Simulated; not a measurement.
# Li2CuO2 (Immm): one cell, many starting occupations (series 2), part 2 of 2

DFT+U has many self-consistent solutions. How far apart do the states of Li2CuO2 (Immm) lie when only the starting occupations change? Cell and atoms stay fixed.

DFT LDA+U (U_eff = 2 eV on Cu d), plane waves, PAW. The steps go on from the part before.

## 4. Random orbitals: single harmonics, first filling

Input file input.yaml:

```yaml
crystal:
  lattice:
    - [-1.43011015, 1.82724019, 4.6887005]
    - [1.43011015, -1.82724019, 4.6887005]
    - [1.43011015, 1.82724019, -4.6887005]
  atoms:
    - { symbol: Li, position: [0.7869, 0.2869, 0.5] }
    - { symbol: Li, position: [0.2131, 0.7131, 0.5] }
    - { symbol: Cu, position: [0.5, 0.0, 0.5], spin: 1.0 }
    - { symbol: O, position: [0.3577, 0.3577, 0.0] }
    - { symbol: O, position: [0.6423, 0.6423, 0.0] }
basis:
  ecutwfc: 420
  ecutrho_ratio: 4
kpoints:
  mp_grid: { grid: [8, 8, 8] }
hamiltonian:
  xc: lda
  hubbard:
    sites:
      - { site: 2, l: d, u_eff: 2.0, starting_ns: [{ spin: up, occupation_matrix: s2up }, { spin: down, occupation_matrix: s2down }] }
    occupation_matrices:
      s2up:
        matrix:
          - [0.97, 0.0, 0.0, 0.0, 0.0]
          - [0.0, 0.97, 0.0, 0.0, 0.0]
          - [0.0, 0.0, 0.97, 0.0, 0.0]
          - [0.0, 0.0, 0.0, 0.97, 0.0]
          - [0.0, 0.0, 0.0, 0.0, 0.97]
      s2down:
        matrix:
          - [0.97, 0.0, 0.0, 0.0, 0.0]
          - [0.0, 0.02, 0.0, 0.0, 0.0]
          - [0.0, 0.0, 0.97, 0.0, 0.0]
          - [0.0, 0.0, 0.0, 0.97, 0.0]
          - [0.0, 0.0, 0.0, 0.0, 0.97]
    ns_hold: { iters: 12 }
scf:
  occupations: { method: gaussian, width: 0.05 }
  lower_state_search: "off"
  max_iter: 150
output:
  forces: true
  stress: true
  eigenvalues: true
  populations: true
  hubbard: { sites: [{ site: 2, l: d }] }
magnetization:
  spin_polarized: true
```

The typed matrices put 0.97 on the chosen orbitals and 0.02 on the others, and are held for 12 cycles.

Started as:

```bash
$ dft run input.yaml --threads 4 --pin off --max-ram 6144MiB --backend cpu --events-out ev --progress --plain --runs-dir out
```

What it wrote (excerpt; [...] marks lines left out):

```text
Warning: RAYON_NUM_THREADS=4 ignored (pool sized by the plan → 4); use --threads N
[...]
Li: projections on atomic orbitals take those of the free atom 1s2 2s1, of charge +0.00 (hamiltonian.pseudopotentials.projection_atoms); the dataset's partial waves leave at most 8.9e-11 of an orbital's norm unspanned inside its sphere
Cu: projections on atomic orbitals take those of the free atom [Ne] 3s2 3p6 3d10 4s1, of charge +0.00 (hamiltonian.pseudopotentials.projection_atoms); the dataset's partial waves leave at most 2.0e-6 of an orbital's norm unspanned inside its sphere
O: projections on atomic orbitals take those of the free atom [He] 2s2 2p4, of charge +0.00 (hamiltonian.pseudopotentials.projection_atoms); the dataset's partial waves leave at most 1.9e-8 of an orbital's norm unspanned inside its sphere
[...]
Pseudopotentials: kind: paw
[...]
     0     Li      2.2934    -0.0011
     1     Li      2.2934    -0.0011
     2     Cu     17.9938     0.4887
     3      O      7.0732     0.2527
     4      O      7.0732     0.2527
  spilling = 0.007376 (of n_electrons = 37.000000)
--- Occupation matrices: 1 shell (run DFT+U table (all-electron-ortho-atomic); ε = 1.89e-4) ---
  Cu2 d_3D: site group D2h (mmm)
  Cu2 d_3D up     Tr n = 4.9557  λ = 0.968 0.993 0.997 0.998 0.999  [x2-y2 0.86 Ag(1.00) | xz 1.00 B2g(1.00) | z2 0.86 Ag(1.00) | xy 1.00 B1g(1.00) | yz 1.00 B3g(1.00)]
  Cu2 d_3D dn     Tr n = 4.4446  λ = 0.488 0.963 0.997 0.998 0.999  [xz 1.00 B2g(1.00) | x2-y2 0.86 Ag(1.00) | z2 0.86 Ag(1.00) | xy 1.00 B1g(1.00) | yz 1.00 B3g(1.00)]
  specified occupation → Cu2 d_3D up: matrix, ‖Δ‖_F = 0.0541, Tr Δ = -0.1057, displaced = 0.0550, d_λ = 0.0541; orbital distance = 0.0000
  specified occupation → Cu2 d_3D dn: matrix, ‖Δ‖_F = 0.4701, Tr Δ = -0.5446, displaced = 0.2794, d_λ = 0.4701; orbital distance = 0.0000
  Tr n, λ and their labels are of the run-group-symmetrised matrices; stabiliser: 8 of 16 elements of G0×{1,Θ} (closed), max defect 2.3e-15 at τ = 4.0e-5
```

Run time: 13 s. Hardware: 4 threads of Arm Neoverse V1, shared host; peak memory 0.54 GiB.

It ends with a gap on the mesh of 0.09 eV, pressure -6.0 GPa, moments in spheres Cu 0.56; O 0.20 μB, largest force component 0.04 eV/Å, 8 symmetry operations imposed.

The shells' filling, with natural orbitals sorted by occupation:

| shell | channel | electrons | over 0.8 | 0.2 to 0.8 | under 0.2 |
| --- | --- | --- | --- | --- | --- |
| Cu 3d (atom 3) | up | 4.96 | 5 | 0 | 0 |
| Cu 3d (atom 3) | down | 4.44 | 4 | 1 | 0 |

## 5. Random orbitals: fully mixed, one electron fewer

input.yaml: that of step 4 with these lines changed.

```diff
@@ -8,3 +8,3 @@
     - { symbol: Li, position: [0.2131, 0.7131, 0.5] }
-    - { symbol: Cu, position: [0.5, 0.0, 0.5], spin: 1.0 }
+    - { symbol: Cu, position: [0.5, 0.0, 0.5], spin: 2.0 }
     - { symbol: O, position: [0.3577, 0.3577, 0.0] }
@@ -31,8 +31,8 @@
         matrix:
-          - [0.97, 0.0, 0.0, 0.0, 0.0]
-          - [0.0, 0.02, 0.0, 0.0, 0.0]
-          - [0.0, 0.0, 0.97, 0.0, 0.0]
-          - [0.0, 0.0, 0.0, 0.97, 0.0]
-          - [0.0, 0.0, 0.0, 0.0, 0.97]
-    ns_hold: { iters: 12 }
+          - [0.27784, 0.04705, 0.2794, -0.00694, 0.31327]
+          - [0.04705, 0.9148, 0.09518, 0.16008, -0.11177]
+          - [0.2794, 0.09518, 0.60654, -0.34763, 0.0722]
+          - [-0.00694, 0.16008, -0.34763, 0.48004, 0.28086]
+          - [0.31327, -0.11177, 0.0722, 0.28086, 0.67077]
+    ns_hold: until_converged
 scf:
```

The typed matrices put 0.97 on the chosen orbitals and 0.02 on the others, and are held until the SCF converges, then released.

Started as:

```bash
$ dft run input.yaml --threads 4 --pin off --max-ram 6144MiB --backend cpu --events-out ev --progress --plain --runs-dir out
```

What it wrote (excerpt; [...] marks lines left out):

```text
Warning: crystal.symmetry: narrowed to the stabiliser of the occupation matrices — unitary ops 8 → 2; lowered by the specified shell (site 2, l: d); largest admitted image defect 4.4e-16, smallest excluded 6.3e-1 — at a splitting's scale: the group the occupation matrices' own texture admits
Warning: RAYON_NUM_THREADS=4 ignored (pool sized by the plan → 4); use --threads N
[...]
Li: projections on atomic orbitals take those of the free atom 1s2 2s1, of charge +0.00 (hamiltonian.pseudopotentials.projection_atoms); the dataset's partial waves leave at most 8.9e-11 of an orbital's norm unspanned inside its sphere
Cu: projections on atomic orbitals take those of the free atom [Ne] 3s2 3p6 3d10 4s1, of charge +0.00 (hamiltonian.pseudopotentials.projection_atoms); the dataset's partial waves leave at most 2.0e-6 of an orbital's norm unspanned inside its sphere
O: projections on atomic orbitals take those of the free atom [He] 2s2 2p4, of charge +0.00 (hamiltonian.pseudopotentials.projection_atoms); the dataset's partial waves leave at most 1.9e-8 of an orbital's norm unspanned inside its sphere
[...]
[... 1 set-up line as earlier in the session ...]
[...]
WARN: hamiltonian.hubbard: on 1 of 2 specified blocks the occupation matrix of this SCF's result fails the test of the specified filling. At site 2 ↓ (sites count from 0 in the list of atoms of the cell that this SCF solves) the least filled combination of the orbitals specified full has [...]
       -0.000006      -3.700941      -0.000002
        0.000006      -0.000000      -8.087197
  P = ⅓ Tr σ = -5.9706 GPa (-59.706 kbar)
--- Band table (eV; the first three rows and the last of 520) ---
[... band rows left out ...]
[...]
Occupation matrices written to <dir>
--- Löwdin populations: 5 sites ---
  site symbol       q [e]    m [muB]
     0     Li      2.2934    -0.0011
     1     Li      2.2934    -0.0011
     2     Cu     17.9938     0.4887
     3      O      7.0732     0.2527
     4      O      7.0732     0.2527
  spilling = 0.007376 (of n_electrons = 37.000000)
--- Occupation matrices: 1 shell (run DFT+U table (all-electron-ortho-atomic); ε = 5.14e-4) ---
  Cu2 d_3D: site group D2h (mmm)
  Cu2 d_3D up     Tr n = 4.9557  λ = 0.968 0.993 0.997 0.998 0.999  [x2-y2 0.86 Ag(1.00) | xz 1.00 B2g(1.00) | z2 0.86 Ag(1.00) | 2× yz 0.50 B1g(0.50)]
  Cu2 d_3D dn     Tr n = 4.4446  λ = 0.488 0.963 0.997 0.998 0.999  [xz 1.00 B2g(1.00) | x2-y2 0.86 Ag(1.00) | z2 0.86 Ag(1.00) | 2× yz 0.50 B1g(0.50)]
  specified occupation → Cu2 d_3D up: matrix, ‖Δ‖_F = 0.0541, Tr Δ = -0.1057, displaced = 0.0550, d_λ = 0.0541; orbital distance = 0.0000
  specified occupation → Cu2 d_3D dn: matrix, ‖Δ‖_F = 1.4328, Tr Δ = -1.4946, displaced = 1.2107, d_λ = 1.0536; orbital distance = 1.6679
  Tr n, λ and their labels are of the run-group-symmetrised matrices; stabiliser: 8 of 16 elements of G0×{1,Θ} (closed), max defect 3.2e-6 at τ = 1.1e-4
```

It took 44 s on 4 threads of Arm Neoverse V1, shared host; peak memory 0.88 GiB.

Result: a gap on the mesh of 0.09 eV, pressure -6.0 GPa, moments in spheres Cu 0.56; O 0.20 μB, largest force component 0.04 eV/Å, 2 symmetry operations imposed. The program reports that the typed filling wasn't kept.

The shells' filling, with natural orbitals sorted by occupation:

| shell | channel | electrons | over 0.8 | 0.2 to 0.8 | under 0.2 |
| --- | --- | --- | --- | --- | --- |
| Cu 3d (atom 3) | up | 4.96 | 5 | 0 | 0 |
| Cu 3d (atom 3) | down | 4.44 | 4 | 1 | 0 |

## 6. Random orbitals: drawn by pairs, first filling

input.yaml: that of step 5 with these lines changed.

```diff
@@ -8,3 +8,3 @@
     - { symbol: Li, position: [0.2131, 0.7131, 0.5] }
-    - { symbol: Cu, position: [0.5, 0.0, 0.5], spin: 2.0 }
+    - { symbol: Cu, position: [0.5, 0.0, 0.5], spin: 1.0 }
     - { symbol: O, position: [0.3577, 0.3577, 0.0] }
@@ -31,7 +31,7 @@
         matrix:
-          - [0.27784, 0.04705, 0.2794, -0.00694, 0.31327]
-          - [0.04705, 0.9148, 0.09518, 0.16008, -0.11177]
-          - [0.2794, 0.09518, 0.60654, -0.34763, 0.0722]
-          - [-0.00694, 0.16008, -0.34763, 0.48004, 0.28086]
-          - [0.31327, -0.11177, 0.0722, 0.28086, 0.67077]
+          - [0.97, 0.0, 0.0, 0.0, 0.0]
+          - [0.0, 0.97, 0.0, 0.0, 0.0]
+          - [0.0, 0.0, 0.97, 0.0, 0.0]
+          - [0.0, 0.0, 0.0, 0.25587, 0.41042]
+          - [0.0, 0.0, 0.0, 0.41042, 0.73413]
     ns_hold: until_converged
```

The typed matrices put 0.97 on the chosen orbitals and 0.02 on the others, and are held until the SCF converges, then released.

Started as:

```bash
$ dft run input.yaml --threads 4 --pin off --max-ram 6144MiB --backend cpu --events-out ev --progress --plain --runs-dir out
```

What it wrote (excerpt; [...] marks lines left out):

```text
Warning: crystal.symmetry: narrowed to the stabiliser of the occupation matrices — unitary ops 8 → 4; lowered by the specified shell (site 2, l: d); largest admitted image defect 8.9e-16, smallest excluded 8.2e-1 — at a splitting's scale: the group the occupation matrices' own texture admits
Warning: RAYON_NUM_THREADS=4 ignored (pool sized by the plan → 4); use --threads N
[...]
Li: projections on atomic orbitals take those of the free atom 1s2 2s1, of charge +0.00 (hamiltonian.pseudopotentials.projection_atoms); the dataset's partial waves leave at most 8.9e-11 of an orbital's norm unspanned inside its sphere
Cu: projections on atomic orbitals take those of the free atom [Ne] 3s2 3p6 3d10 4s1, of charge +0.00 (hamiltonian.pseudopotentials.projection_atoms); the dataset's partial waves leave at most 2.0e-6 of an orbital's norm unspanned inside its sphere
O: projections on atomic orbitals take those of the free atom [He] 2s2 2p4, of charge +0.00 (hamiltonian.pseudopotentials.projection_atoms); the dataset's partial waves leave at most 1.9e-8 of an orbital's norm unspanned inside its sphere
[...]
[... 1 set-up line as earlier in the session ...]
[...]
WARN: hamiltonian.hubbard: on 1 of 2 specified blocks the occupation matrix of this SCF's result fails the test of the specified filling. At site 2 ↓ (sites count from 0 in the list of atoms of the cell that this SCF solves) the least filled combination of the orbitals specified full has [...]
       -6.123211      -0.000001       0.000000
       -0.000001      -3.700799      -0.000000
        0.000000      -0.000000      -8.086733
  P = ⅓ Tr σ = -5.9702 GPa (-59.702 kbar)
--- Band table (eV; the first three rows and the last of 300) ---
[... band rows left out ...]
[...]
Occupation matrices written to <dir>
--- Löwdin populations: 5 sites ---
  site symbol       q [e]    m [muB]
     0     Li      2.2934    -0.0011
     1     Li      2.2934    -0.0011
     2     Cu     17.9939     0.4886
     3      O      7.0732     0.2527
     4      O      7.0732     0.2527
  spilling = 0.007376 (of n_electrons = 37.000000)
--- Occupation matrices: 1 shell (run DFT+U table (all-electron-ortho-atomic); ε = 1.33e-3) ---
  Cu2 d_3D: site group D2h (mmm)
  Cu2 d_3D up     Tr n = 4.9557  λ = 0.968 0.993 0.997 0.998 0.999  [x2-y2 0.86 Ag(1.00) | xz 1.00 B2g(1.00) | 3× yz 0.33 Ag(0.33)]
  Cu2 d_3D dn     Tr n = 4.4446  λ = 0.488 0.963 0.997 0.998 0.999  [xz 1.00 B2g(1.00) | x2-y2 0.86 Ag(1.00) | 3× yz 0.33 Ag(0.33)]
  specified occupation → Cu2 d_3D up: matrix, ‖Δ‖_F = 0.0541, Tr Δ = -0.1057, displaced = 0.0550, d_λ = 0.0541; orbital distance = 0.0000
  specified occupation → Cu2 d_3D dn: matrix, ‖Δ‖_F = 1.0713, Tr Δ = -0.5446, displaced = 0.7547, d_λ = 0.4702; orbital distance = 1.4142
  Tr n, λ and their labels are of the run-group-symmetrised matrices; stabiliser: 8 of 16 elements of G0×{1,Θ} (closed), max defect 1.4e-7 at τ = 2.8e-4
```

It took 26 s on 4 threads of Arm Neoverse V1, shared host; peak memory 0.65 GiB.

End state: a gap on the mesh of 0.09 eV, pressure -6.0 GPa, moments in spheres Cu 0.56; O 0.20 μB, largest force component 0.04 eV/Å, 4 symmetry operations imposed. The program reports that the typed filling wasn't kept.

How the shells are filled (orbitals counted by the eigenvalues of the occupation matrices):

| shell | channel | electrons | over 0.8 | 0.2 to 0.8 | under 0.2 |
| --- | --- | --- | --- | --- | --- |
| Cu 3d (atom 3) | up | 4.96 | 5 | 0 | 0 |
| Cu 3d (atom 3) | down | 4.44 | 4 | 1 | 0 |

## 7. All runs side by side

The summary covers parts 1 to 2.

Energies count from the lowest free state and have the smearing extrapolated to zero.

| start | energy (meV/atom) | gap (eV) | pressure (GPa) | largest moment (μB) | SCF cycles | time |
| --- | --- | --- | --- | --- | --- | --- |
| from atoms, symmetry kept, no search (earlier series) | 0.0 | 0.09 | -6.0 | 0.56 | 19 | 8.1 s |
| random orbitals: fully mixed, first filling | 0.0 | 0.09 | -6.0 | 0.56 | 20 | 24 s |
| random orbitals: single harmonics, second filling | 0.0 | 0.09 | -6.0 | 0.56 | 40 | 18 s |
| random orbitals: fully mixed, one electron fewer | 0.0 | 0.09 | -6.0 | 0.56 | 36 | 44 s |
| random orbitals: single harmonics, first filling | 0.0 | 0.09 | -6.0 | 0.56 | 25 | 13 s |
| random orbitals: drawn by pairs, first filling | 0.0 | 0.09 | -6.0 | 0.56 | 37 | 26 s |

The 6 free runs end within about 1 meV/atom of each other. The lowest state found need not be the ground state, and the geometry wasn't relaxed for any of them.
